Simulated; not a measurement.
**Ga: the effect of functional**

Ga:

```
Ga
1.0
     1.42040   -3.98202    0.00000
     1.42040    3.98202    0.00000
     0.00000    0.00000    3.10529
Ga
2
Cartesian
  1.4204 2.9228 2.3290
  1.4204 -2.9228 0.7763
```

This isn't the form of Ga at room conditions, which is orthorhombic.

The cell isn't the ideal one: volume scaled by 0.94.

Alike in all runs:

| Item | Value |
| --- | --- |
| Program | unnamed code |
| Task | single point |
| Potentials or basis | all-electron LAPW, scalar-relativistic |
| Basis error allowed | 0.001 eV/atom |
| k mesh | 10 × 10 × 8 |
| Occupations | fermi-dirac, width 0.05 eV |
| Spin | no spin polarisation |

```tsv
functional	cutoff	pressure (GPa)	largest force (eV/Å)
LDA	272 eV (chosen from the basis error)	-0.7	0.22
PBEsol	271 eV (chosen from the basis error)	1.6	0.23
r2SCAN	271 eV (chosen from the basis error)	?	?
```

Problem. What does the run with functional r2SCAN give?

Solution. Pressure 2.2 GPa; largest force 0.27 eV/Å.

Runs at the PBE level aren't shown here.

Wall time of the runs with 2 atoms in the input: LDA single point, 23 s; PBEsol single point, 25 s; r2SCAN single point, 37 s. They ran on one thread of AMD EPYC 7R43 (Zen 3). This isn't a like-for-like benchmark. The hosts were shared, and the program was a development build.
